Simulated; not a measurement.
# TaS2 (P-3m1): further runs, part 2 of 2

## 6. Phonons, RPBE, collinear spin, ferromagnetic start

input.yaml reads:

```yaml
crystal:
  lattice:
    - [3.35, 0.0, 0.0]
    - [-1.675, 2.9011851027, 0.0]
    - [0.0, 0.0, 5.86]
  atoms:
    - { symbol: Ta, position: [0.0, 0.0, 0.0], spin: 1.0 }
    - { symbol: S, position: [0.6666666667, 0.3333333333, 0.75] }
    - { symbol: S, position: [0.3333333333, 0.6666666667, 0.25] }
kpoints:
  mp_grid: { grid: [9, 9, 5] }
scf:
  occupations: { method: methfessel_paxton, width: 0.01 }
hamiltonian:
  xc: rpbe
  pseudopotentials: { kind: all_electron, lapw: { basis_error: 0.0005 } }
magnetization:
  spin_polarized: true
  initial_magnetization: 1.0
  spin_locking: { lock_magnetization: hard }
output: {}
phonons:
  method: fd
  supercell: [1, 1, 1]
```

Potentials or basis: all-electron LAPW, scalar-relativistic.

The run is started by

```
$ dft run input.yaml --threads 2 --pin off --max-ram 6144MiB --backend cpu --events-out ev --progress --plain --runs-dir out
```

Output:

```text
Warning: RAYON_NUM_THREADS=2 ignored (pool sized by the plan → 2); use --threads N
LAPW: plane waves up to 9.351 Å⁻¹, error target 5.0e-4 eV per atom; small_component_spin mean_spin; S in spheres of 1.009 Å, 14 of its electrons in bands, Dirac shells []; Ta in spheres of 1.344 Å, 43 of its electrons in bands, Dirac shells [] (how accurate: hamiltonian.pseudopotentials.lapw.basis_error, Limitations)
Engine: dft, x86_64-unknown-linux-gnu
Pseudopotentials: kind: all_electron
Pseudopotential: Ta, LAPW, valence charge 43, lapw/all_electron/scalar/gaussian/Ta, Koelling and Harmon's equation, gaussian nucleus
Pseudopotential: S, LAPW, valence charge 14, lapw/all_electron/scalar/gaussian/S, Koelling and Harmon's equation, gaussian nucleus
Functional definition: RPBE
  parameter kappa = 0.804
  parameter beta = 0.06672455060314922
  exchange = rpbe_x(kappa = kappa, mu = beta*pi^2/3)
  correlation = pbe_c(beta = beta)
Crystal: 3 atoms, lattice volume = 56.953 Å³
Basis set: ecut = 333.1218638417574 eV, 749 PW (Γ), exchange–correlation at level 2
Bands: 44, of which v1, the nominal top of the filled ones, is band 36 counted from 1 (35 counted from 0)
Symmetry: 12 space group operations
Space group: P-3m1 (ITA 164), of the structure as read, at distance tolerance 3.8e-5 Å
Magnetic group: BNS 164.85 (UNI 1315), of the structure as read, at distance tolerance 3.8e-5 Å
k-points: 50 of 405
Non-local potential: Ta, projectors of the file, none
Non-local potential: S, projectors of the file, none
[... 139 lines left out ...]
  E_band       = -6975.149882
  E_kinetic    = 495798.934605
  E_xc         = -10041.643256
  E_electrostatic = -932073.845118  (all electrons and nuclei)
  E_smearing   = -0.000042  (= −TS)
  E_closure    = 0.000000  (closes the sum)
  E_atoms      = -446297.120318  (free atoms, spherical and without spin; not in F)
  Σ components = -446316.553811   (vs F -446316.553811, Δ=0.00e0)
  Basis errors (estimates in eV, not in F): energy 2.9e-4 per atom: plane waves 2.7e-4 (1.5e-4 summed), levels above the bands 0.0e0, relativity 1.8e-8, radial functions 2.1e-5, core shells 9.4e-8; eigenvalues (radial functions only) 3.3e-7; not estimated: angular momenta, meshes, grids; target (lapw.basis_error) 5.0e-4; muffin-tin radii S 1.009 Å, Ta 1.344 Å
--- Forces (eV/Å), atoms counted from 1 ---
  atom   1  Ta     0.00000000     0.00000000     0.00000000
  atom   2  S     -0.00000000     0.00000000    -1.16973344
  atom   3  S      0.00000000    -0.00000000     1.16973344
  max |Σ_I F_I| component: 1.16e-18 eV/Å
--- Band table (eV; the first three rows and the last of 100) ---
  k-point 0 ↑: bands = ["-382.7617", "-382.7617", "-382.7326", "-204.2960", "-204.2960", "-204.2707", "-204.2610", "-204.2610", "-192.6902", "-192.6902", "-137.2525", "-137.2525", "-137.2525", "-137.2525", "-137.2488", "-137.2487", "-55.4529", "-22.0603", "-21.9716", "-21.9716", "-7.1944", "-7.1617", "-7.1427", "-7.1427", "-7.1414", "-7.1271", "-7.1271", "-1.8897", "0.2138", "6.2516", "8.9899", "8.9899", "11.9228", "12.4857", "12.4857", "13.1239", "13.1239", "13.3671", "17.3620", "17.3620", "18.4033", "18.9159", "22.1396", "22.1396"]
  k-point 1 ↑: bands = ["-382.7617", "-382.7617", "-382.7326", "-204.2960", "-204.2960", "-204.2707", "-204.2610", "-204.2610", "-192.6902", "-192.6902", "-137.2525", "-137.2525", "-137.2525", "-137.2525", "-137.2488", "-137.2488", "-55.4529", "-22.0603", "-21.9716", "-21.9716", "-7.1944", "-7.1617", "-7.1427", "-7.1427", "-7.1414", "-7.1271", "-7.1271", "-1.8120", "0.0523", "6.5868", "8.9995", "8.9995", "11.1009", "12.4373", "12.4373", "13.1147", "13.1147", "13.8516", "17.4991", "17.4991", "18.4236", "19.4164", "22.2226", "22.2226"]
  k-point 2 ↑: bands = ["-382.7617", "-382.7617", "-382.7326", "-204.2960", "-204.2960", "-204.2707", "-204.2610", "-204.2610", "-192.6902", "-192.6902", "-137.2525", "-137.2525", "-137.2525", "-137.2525", "-137.2488", "-137.2488", "-55.4529", "-22.0604", "-21.9716", "-21.9716", "-7.1944", "-7.1617", "-7.1427", "-7.1427", "-7.1414", "-7.1271", "-7.1271", "-1.6578", "-0.2276", "7.2893", "9.0155", "9.0155", "9.9797", "12.3618", "12.3618", "13.0992", "13.0992", "14.2461", "17.7342", "17.7342", "18.6024", "20.2612", "22.3164", "22.3164"]
  k-point 49 ↓: bands = ["-382.7452", "-382.7452", "-382.7161", "-204.2739", "-204.2739", "-204.2457", "-204.2453", "-204.2453", "-192.6809", "-192.6809", "-137.2436", "-137.2436", "-137.2436", "-137.2436", "-137.2275", "-137.2275", "-55.1680", "-21.8156", "-21.8156", "-21.5412", "-7.1188", "-7.1135", "-7.0913", "-7.0913", "-7.0648", "-7.0648", "-7.0521", "0.4007", "0.4007", "7.8983", "7.8983", "7.9903", "9.6979", "9.8570", "9.8570", "15.0111", "15.2106", "15.2106", "18.5145", "18.5145", "20.7318", "22.0356", "22.0356", "22.0449"]
--- Phonons: 3 displaced members + reference (amplitude 0.000625 Å, Σ member SCF iterations 28) ---
  symmetry images taken by strict's conditions (phonons.symmetry_images: auto; settled by no image being taken that strict refuses)
  ASR residual: 4.328e-3 → 0.000e0 eV/Å²; symmetrization residual: 1.075e-3 eV/Å²
  largest component of a force at the reference: 1.2e0 eV/Å
  ASR residual per site (eV/Å²): 4.33e-3 1.44e-3 1.44e-3
  Γ frequencies (cm⁻¹): 0.00 0.00 0.00 194.90 194.90 241.84 241.84 357.85 358.13
  density of states and harmonic sums: on the 21×21×11 q-mesh, interpolated from the force constants of a 1×1×1 supercell (no non-analytic term)
  largest difference from the sums on the solved wave vectors: F 5.30e-1 eV, S 7.88e-4 and C_V 2.58e-4 eV/K
  zero-point energy: 0.113892 eV/cell   skipped modes (ω ≤ 0): 3   left out of the sums: 6.87e-5 of the cell's modes: C_V's classical limit lies that fraction below 3 k_B per atom; for a crystal, a wire or a layer, F and S can be off by more, and a phonons.interpolated_qmesh denser along its periods is the remedy for the sampling
```

phdos.tsv:

```text
# omega_inv_cm	omega_thz	g_bin_mean(omega)[modes/inv_cm]
# format = dft-phdos/2
# interpolated_qmesh = 21 21 11
# force_constants_supercell = 1 1 1
# lo_to_splitting: not included (the non-analytic LO-TO correction is not applied to the interpolated dynamical matrix; polar crystals: no LO-TO splitting at GAMMA, and LO and other optical branches, acoustic branches and sound speeds, and with them the density of states and the thermodynamics, can be off between the wave vectors that the force constants were sampled on, most near GAMMA; a larger extent of the force constants narrows that region and is not shown to mend the acoustic slopes)
# g_bin_mean(omega): the modes in a bin one row spacing wide, centred on omega, divided by that spacing. A flat band (one whose frequency is the same at every q-point) is counted whole in the row whose bin holds it (on the edge of two bins, in the lower row). The modes of the run's own cell are the sum of g_bin_mean times the row spacing in inv_cm (a plain sum, not the trapezoid rule); for a one-atom cell on a GAMMA-only q-mesh every row is zero, so that sum is 0, not 3
0.000000	0.000000	3.254532e-8
0.750600	0.022502	8.461782e-7
1.501200	0.045005	3.189441e-6
2.251800	0.067507	7.094879e-6
3.002400	0.090010	1.256249e-5
3.752999	0.112512	1.959228e-5
[... 493 lines left out ...]
374.549346	11.228707	2.483467e-3
375.299946	11.251209	3.749428e-4
```

phthermo.tsv:

```text
# format = dft-phthermo/1
# interpolated_qmesh = 21 21 11
# force_constants_supercell = 1 1 1
# non_analytic_term = not included (the non-analytic LO-TO correction is not applied to the interpolated dynamical matrix; polar crystals: no LO-TO splitting at GAMMA, and LO and other optical branches, acoustic branches and sound speeds, and with them the density of states and the thermodynamics, can be off between the wave vectors that the force constants were sampled on, most near GAMMA; a larger extent of the force constants narrows that region and is not shown to mend the acoustic slopes)
# zero_point_energy_ev = 1.1389158742e-1
# n_skipped_modes = 3
# share_of_modes_left_out = 6.8714354429e-5
# rigid_motions_known_by = geometry
# t_k	f_vib_ev	s_ev_per_k	c_v_ev_per_k
0.0000	1.1389158742e-1	0.0000000000e0	0.0000000000e0
10.0000	1.1389027688e-1	6.1773868894e-7	2.2242309923e-6
20.0000	1.1385953226e-1	7.1905665709e-6	2.3913950933e-5
30.0000	1.1370953206e-1	2.4493811826e-5	6.6089614168e-5
40.0000	1.1334220219e-1	5.0080551868e-5	1.1484932150e-4
50.0000	1.1268928441e-1	8.1295863049e-5	1.6738792920e-4
[... 93 lines left out ...]
990.0000	-1.0235037577e0	1.8161437416e-3	7.6875027936e-4
1000.0000	-1.0417038931e0	1.8238706123e-3	7.6888361493e-4
```

Run time: 16 min. Hardware: 2 threads of Intel Xeon Platinum 8488C (Sapphire Rapids), shared host; peak memory 1.3 GiB.

What came out:

- Free energy: -446316.5538 eV
- Largest force: 1.170 eV/Å
- Absolute moment: 1.02 μB per cell
- Site moments: Ta +0.60; S +0.05 μB
- Highest phonon frequency at Γ, LO-TO splitting left out: 358 cm⁻¹

Forces in eV/Å, atoms in the order of the input:
```
Ta   0.000  0.000  0.000
S    0.000  0.000 -1.170
S    0.000  0.000  1.170
```

Phonon frequencies in cm⁻¹ (negative: imaginary):
| q point | frequencies |
| --- | --- |
| (0.000, 0.000, 0.000) | 0 0 0 195 195 242 242 358 358 |

Caveat: a metal's response needs a denser mesh; the program listed the state as in doubt; this functional lacks dispersion, which binds the layers, so the pressure and a relaxed spacing across them are unreliable; the total moment is fixed, so each spin has its own Fermi level; forces of over 1 eV/Å show positions far from the minimum, so gaps and moduli don't describe the material at rest. Spin-orbit coupling is left out, which matters for the levels of Ta.

## 7. Summary

```csv
task,level,potentials or basis,spin,U,fixed moment (μB),cell,k mesh,cutoff (eV),smearing,start of the occupations,double counting,hubbard projectors,search for lower states,scf n extra bands,basis error allowed,other keys,pressure (GPa),largest force (eV/Å)
density of states,revPBE+U,"all-electron LAPW, point nuclei","collinear, program default start",Ta d U = 4.5 eV,1.0,as given,-,258,methfessel-paxton 0.01 eV,auto,fll,ortho-atomic,off,2,0.002 eV/atom,scf.n_extra_bands = 2,16.7,1.34
projected density of states,PBEsol+D4+U,"all-electron LAPW, scalar-relativistic",off,Ta d U = 6.2 eV,-,as given,9 × 9 × 5,220,fermi-dirac 0.05 eV,auto,fll,atomic,-,-,0.002 eV/atom,basis.ecutwfc = 220,-2.0,0.42
band structure,RPBE+D3(BJ),"all-electron LAPW, point nuclei","collinear, random start, moments held on the sites",-,-,"atoms moved at random, drawn with an rms of 0.1 Å",9 × 9 × 5,337,tetrahedron,-,-,-,-,-,0.001 eV/atom,-,-,2.89
phonons,RPBE,"all-electron LAPW, scalar-relativistic","collinear, ferromagnetic start",-,1.0,as given,9 × 9 × 5,333,methfessel-paxton 0.01 eV,-,-,-,-,-,0.0005 eV/atom,-,-,1.17
```

Caveats: U is the effective U less J, on atomic orbitals that reach past the spheres (some runs); this functional lacks dispersion, which binds the layers, so the pressure and a relaxed spacing across them are unreliable (some runs); the total moment is fixed, so each spin has its own Fermi level (some runs); forces of over 1 eV/Å show positions far from the minimum, so gaps and moduli don't describe the material at rest (some runs); spin-orbit coupling is left out, which moves the levels of the heavy elements (some runs); U without spin polarisation on a metal has little footing (some runs); the SCF stop doesn't bound the stress (some runs).

Compare energies only between runs with the same functional and basis.
